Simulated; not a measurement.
# CrN (F-43m): settings compared

One crystal, CrN, is run at these levels: LDA, PBEsol; tasks: phonons, elastic constants.

All numbers are computed with an electronic-structure code; they aren't measurements. Logs are shortened: lines on timing, memory, paths and dates and some standing lists are left out, and cuts for length are marked.

**1. The structure**

It takes space group F-43m (No. 216, cubic). Conventional cell: a = 4.400 Å, b = 4.400 Å, c = 4.400 Å, α = 90.00°, β = 90.00°, γ = 90.00°. Cr (site symmetry -43m) has 4 N at 1.91 Å as nearest neighbours. N (site symmetry -43m) has 4 Cr at 1.91 Å as nearest neighbours.

The cell comes from a database or a generator and needn't be the stable form of this composition.

**2. Phonons, LDA, collinear spin, ferromagnetic start**

The input, input.yaml:

```yaml
crystal:
  lattice:
    - [0.0, 2.19985822, 2.19985822]
    - [2.19985822, 0.0, 2.19985822]
    - [2.19985822, 2.19985822, 0.0]
  atoms:
    - { symbol: Cr, position: [0.75, 0.75, 0.75], spin: 3.0 }
    - { symbol: "N", position: [0.0, 0.0, 0.0] }
hamiltonian:
  xc: lda
  pseudopotentials: { kind: paw }
magnetization:
  spin_polarized: true
kpoints:
  mp_grid: { grid: [7, 7, 7] }
scf:
  occupations: { method: fermi_dirac, width: 0.05 }
phonons:
  method: dfpt
```

Potentials or basis: built-in PAW.

Run with:

```
dft run input.yaml --threads 2 --pin off --max-ram 5632MiB --backend cpu --events-out ev --progress --plain --runs-dir out
```

The log of the run:

```text
Warning: RAYON_NUM_THREADS=2 ignored (pool sized by the plan → 2); use --threads N
zone centre: on kpoints.mp_grid the ground state, and the responses unless they are solved on pairs of k-points, stand on 40 of the mesh's 343 k-points, reduced under 8 symmetry operations, with k and −k counted as one. Each operation leaves every solved displacement unchanged or reverses it
Engine: dft, x86_64-unknown-linux-gnu
Pseudopotentials: kind: paw
Pseudopotential: Cr, paw, valence charge 14, recommended cutoff 420 eV (normal), Cr.paw
Pseudopotential: N, paw, valence charge 5, recommended cutoff 420 eV (normal), N.paw
Functional definition: SPW92
  exchange = slater_x
  correlation = pw_c
Crystal: 2 atoms, lattice volume = 21.292 Å³
Basis set: ecut = 420 eV, 411 PW (Γ), exchange–correlation on 48×48×48 points (8 copies of the dense FFT grid, shifted against one another)
Bands: 15, of which v1, the nominal top of the filled ones, is band 10 counted from 1 (9 counted from 0)
Symmetry: 24 space group operations
Space group: F-43m (ITA 216), of the structure as read, at distance tolerance 2.8e-5 Å
Magnetic group: BNS 216.74 (UNI 1576), of the structure as read, at distance tolerance 2.8e-5 Å
k-points: 20 of 343 (time reversal used)
Non-local potential: Cr, projectors of the file, l = 0: 3, l = 1: 2, l = 2: 3, l = 3: 1
Non-local potential: N, projectors of the file, l = 0: 2, l = 1: 2, l = 2: 1
PAW form: soft (Blöchl's): semilocal exchange-correlation on the pseudo side does not see the compensation charge
PAW frozen core: Cr, regenerated for the run's functional, and the local potential with it (the file was generated under x = pbe(κ = 0.804, μ = 0.2195149727645171), c = pbe(β = 0.06672455060314922))
PAW frozen core: N, regenerated for the run's functional, and the local potential with it (the file was generated under x = pbe(κ = 0.804, μ = 0.2195149727645171), c = pbe(β = 0.06672455060314922))
PAW one-centre angular grid: Cr, 590 points (default); XC on 64 Gauss nodes
PAW one-centre angular grid: N, 110 points (default); XC on 64 Gauss nodes
Initial density: superposition of atomic densities (chi_scale 0.1, normalization cell, long waves kept (reshape's long-wave potential 0.00 eV rms))
Starting moments: Σ|m| = 3 μB on 1 of 2 sites
Initial wavefunctions: pseudopotential atomic-orbital guess
Functional: x = slater, c = lda
SCF 1 converged in 11 iterations: F = -3697.926733 eV  dr2 = 9.42e-11
Initial density: read from a saved state, or passed on in memory by an earlier SCF of this step, an earlier step, the calling program or the single point that the run made first
Starting moments: Σ|m| = 3 μB on 1 of 2 sites; this step starts from the density that it was given
Initial wavefunctions: those read from a saved state, or passed on in memory by an earlier step or the calling program
a single point of the input's cell can leave the moments in the input for a lower state (scf.lower_state_search): this run first made a single point of its cell. This run's own SCFs start from the density of the state that the single point found, with the moments in the input. The single point stayed on the moments in the input.
k-points: 40 of 343 (irreducible under 8 space group operations, time reversal used)
Stability of the state it starts from, as read at its close in the collinear treatment: not read negative (Ritz values of 1 − χ₀K, real part plus size of imaginary part, from 0.55 to 0.95, by its mixing steps under the symmetry group of the SCF that read it); its run was given moments
iter 1 solved again at ethr=1.39e-8 eV; its pass at ethr=3.10e-3 eV (dr2=2.64e-6 eV) is discarded
SCF iter   1: F=—  HF=-3697.926735 eV  |F-HF|=—  |Δ(HF+E_count)|=         —  Δρ=3.88e-7 (↑2.88e-7 ↓3.88e-7)  dr2=7.88e-12  dr2_m=1.89e-11  M=1.704 μB ∫|m|=1.882 μB  β_m=0.65  ethr=1.39e-8  ⟨swp⟩=3.0  Hψ=8636  notcnv=0
eigensolver tolerance schedule: the retry pair's looser diagonalisation over-reported the residual by 335724.62 of it (diagonalisation noise at an unbounded share of the residual, at the tolerance the schedule requests for it); recorded, not acted on — ethr = c·dr2/N_el stays at c = 1.0e-1
preconditioner: auto → none  [metal: Δε(μ)=0.099 eV  Ē_g=10.545 eV  σ=0.050 eV  W_gap=0.44  n_scr=0 (ndim 8)  ℏωp=26.7 eV  f_vac=0.000  D(μ)=1.98/eV (n_scr^D=26)]
SCF iter   2: F=—  HF=-3697.926733 eV  |F-HF|=—  |Δ(HF+E_count)|=   1.42e-6  Δρ=2.84e-7 (↑2.84e-7 ↓1.62e-7)  dr2=3.20e-12  dr2_m=8.97e-12  M=1.704 μB ∫|m|=1.882 μB  β_m=0.62  ethr=1.00e-12  ⟨swp⟩=2.0  Hψ=1976  notcnv=0
SCF iter   3: F=—  HF=-3697.926733 eV  |F-HF|=—  |Δ(HF+E_count)|=  4.09e-12  Δρ=8.29e-8 (↑7.34e-8 ↓8.29e-8)  dr2=2.28e-12  dr2_m=5.93e-13  M=1.704 μB ∫|m|=1.882 μB  β_m=0.62  ethr=1.00e-12  ⟨swp⟩=1.0  Hψ=1200  notcnv=0
SCF iter   4: F=-3697.926733 eV  HF=-3697.926733 eV  |F-HF|=4.55e-13  |Δ(HF+E_count)|=  2.73e-12  Δρ=4.20e-8 (↑4.20e-8 ↓3.97e-8)  dr2=1.46e-12  dr2_m=1.11e-14  M=1.704 μB ∫|m|=1.882 μB  ethr=1.00e-12  ⟨swp⟩=3.0  Hψ=3927  notcnv=0
SCF 2 converged in 4 iterations: F = -3697.926733 eV  dr2 = 1.46e-12
DFPT response loops at Γ: preconditioner auto → Kerker (q_TF=auto, 2.677 Å⁻¹) (partly filled bands, converged f_vac=0.000); β = 1.00, the filter's whole step (`scf.mixing.beta` (0.30) is not read by the response loops under this deck's `scf.mixing.preconditioner`; to damp them name `kerker` or `kerker_dos`, under which they read `scf.mixing.beta`, and type it under 1.00, their step now; both keys bind the ground state too); Broyden in place of MSR1
SCF converged after 4 iterations
Magnetization: 1.7044 μB (10.3522 up, 8.6478 down)
Absolute magnetization: 1.8825 μB (∫|ρ↑−ρ↓|, with the PAW one-centre terms)
Spin contamination: 0.0251 ħ² per cell (⟨S²⟩ above its minimum at these occupations)
Per-site moments (μB) at R_I (Å): [(1.431834925160766, 0.7858674050881566), (-0.07901949444715524, 0.7858674050881566)]
Free energy (F): -3697.926733 eV
Harris-Foulkes:  -3697.926733 eV  (|F-HF|=4.55e-13)
Internal energy: -3697.911250 eV  (E = F + TS)
E sigma→0 (E₀):  -3697.918992 eV
Entropy (-TS):   -0.015483 eV (-7.741 meV/atom)
Fermi energy:    13.308200 eV
--- Per-component energies (eV) ---
  E_band       = -212.539002
  E_kinetic    = 470.729999
  E_local      = -1703.016939  (includes V_loc(G=0)·N_el)
  E_nonlocal   = 131.436611
  E_hartree    = 700.198372
  E_xc         = -196.652249
  E_vxc        = -251.941753  (∫ρ·V_xc dr)
  E_paw        = -1259.210202  (= ΣΔE_a)
  E_vpaw       = -260.144148  (= ΣTr[D̂ρ^β])
  E_aug_tail   = 0.000432  (compensation charges beyond the density's cutoff)
  E_ewald      = -1841.842444
  E_core_change = 0.445169  (= ΣΔE_core)
  E_smearing   = -0.015483  (= −TS)
  E_closure    = -0.000000  (closes the sum)
  Σ components = -3697.926733   (vs F -3697.926733, Δ=0.00e0)
--- Band table (eV; the first three rows and the last of 80) ---
  k-point 0 ↑: bands = ["-58.9335", "-30.5663", "-30.5663", "-30.5663", "-2.9819", "7.6781", "7.6781", "7.6781", "12.1712", "12.1712", "16.0074", "17.4230", "17.4230", "17.4230", "28.3691"]
  k-point 1 ↑: bands = ["-58.9301", "-30.5970", "-30.5708", "-30.5708", "-2.7390", "7.3701", "7.8006", "7.8006", "12.1123", "12.1123", "16.2886", "17.2413", "17.2413", "17.3440", "26.3847"]
  k-point 2 ↑: bands = ["-58.9224", "-30.6654", "-30.5808", "-30.5808", "-2.1753", "6.9413", "8.0343", "8.0343", "12.1636", "12.1636", "14.8426", "16.6732", "16.6732", "19.1218", "23.8915"]
  k-point 39 ↓: bands = ["-57.1482", "-28.9936", "-28.9569", "-28.9114", "-1.2410", "7.3956", "8.6070", "9.4386", "12.0732", "13.7344", "14.7934", "15.5777", "16.5329", "22.8985", "24.7284"]
--- Phonons (Γ-DFPT): 2 representative perturbations + reference, on 40 of 343 k-points (Σ response iterations 6) ---
  k mesh reduced under 8 symmetry operations, with k and −k counted as one. Each operation leaves every solved displacement unchanged or reverses it
  ASR residual: 9.179e-4 → 0.000e0 eV/Å²; symmetrization residual: 8.109e-7 eV/Å²
  ASR residual per site (eV/Å²): 9.18e-4 3.78e-5
  Γ frequencies (cm⁻¹): 0.00 0.00 0.00 529.09 529.09 529.09
  non-analytic LO–TO correction: not included (Born effective charges unavailable; polar crystals: no LO–TO splitting at Γ)
```

It took 16 s on 2 threads of Intel Xeon at 2.50GHz (Skylake/Cascade Lake), shared host; peak memory 0.41 GiB.

Results:

- Free energy: -3697.9267 eV
- Band gap on the k mesh: none (metal or under the smearing width)
- Net moment: 1.70 μB per cell
- Absolute moment: 1.88 μB per cell
- Site moments: Cr +1.43; N -0.08 μB
- Highest phonon frequency at Γ: 529 cm⁻¹

Levels at points of the mesh, in eV from the Fermi level:
Spin up:
```
           k point  band 8  band 9  band 10  band 11  band 12  band 13
(0.00, 0.00, 0.00)   -5.63   -1.14    -1.14     2.70     4.11     4.11
```
Spin down:
```
           k point  band 7  band 8  band 9  band 10  band 11  band 12
(0.00, 0.00, 0.00)   -5.18   -5.18    0.66     0.66     2.88     4.91
```

Phonon frequencies in cm⁻¹ (negative: imaginary):
```csv
q point,frequencies
"(0.000, 0.000, 0.000)",0 0 0 529 529 529
```

Caveat: a cell with one magnetic atom can't hold antiferromagnetic order, which such compounds often take; the PAW data sets come from PBE, with cores solved anew for the run's functional, which leaves a small shift of forces and pressure. With open d or f shells a metallic result of LDA can be an artefact of self-interaction; +U or a hybrid may open a gap.

**3. Elastic constants, PBEsol, collinear spin, ferromagnetic start**

Changes to input.yaml since step 2:

```diff
@@ -9,3 +9,3 @@
 hamiltonian:
-  xc: lda
+  xc: pbesol
   pseudopotentials: { kind: paw }
@@ -17,3 +17,7 @@
   occupations: { method: fermi_dirac, width: 0.05 }
-phonons:
-  method: dfpt
+output:
+  forces: true
+  stress: true
+elastic:
+  mode: clamped_ion
+  stencil: two_point
```

Potentials or basis: built-in PAW.

Run with:

```
dft run input.yaml --threads 2 --pin off --max-ram 5632MiB --backend cpu --events-out ev --progress --plain --runs-dir out
```

It took 22 s on 2 threads of Intel Xeon at 2.50GHz (Skylake/Cascade Lake), shared host; peak memory 0.37 GiB.

It converged, with:

- Free energy: -3728.7558 eV
- Pressure: -9.5 GPa
- Band gap on the k mesh: none (metal or under the smearing width)
- Net moment: 1.87 μB per cell
- Absolute moment: 2.08 μB per cell
- Site moments: Cr +1.57; N -0.09 μB
- Clamped-ion elastic constants C11, C12, C44: 261, 153, 153 GPa
- Voigt bulk modulus: 189 GPa

Levels at points of the mesh, in eV from the Fermi level:
Spin up:
| k point | band 7 | band 8 | band 9 | band 10 | band 11 | band 12 | band 13 | band 14 |
| --- | --- | --- | --- | --- | --- | --- | --- | --- |
| (0.00, 0.00, 0.00) | -5.62 | -5.62 | -1.32 | -1.32 | 2.57 | 4.16 | 4.16 | 4.16 |
Spin down:
| k point | band 4 | band 5 | band 6 | band 7 | band 8 | band 9 | band 10 | band 11 | band 12 | band 13 |
| --- | --- | --- | --- | --- | --- | --- | --- | --- | --- | --- |
| (0.00, 0.00, 0.00) | -42.18 | -16.41 | -5.16 | -5.16 | -5.16 | 0.97 | 0.97 | 2.78 | 4.99 | 4.99 |

Elastic tensor in Voigt notation (GPa, ions clamped, in the Cartesian axes of the cell as first typed):
```
261 153 153   0   0   0
153 261 153   0   0   0
153 153 261   0   0   0
  0   0   0 153   0   0
  0   0   0   0 153   0
  0   0   0   0   0 153
```

Caveat: the cell is more than 3 GPa from zero pressure, which shifts response properties; elastic constants of metals need much finer meshes, so these are rough; the pressure holds a Pulay correction of +0.5 GPa for the finite cutoff; a cell with one magnetic atom can't hold antiferromagnetic order, which such compounds often take; the PAW data sets come from PBE, with cores solved anew for the run's functional, which leaves a small shift of forces and pressure.
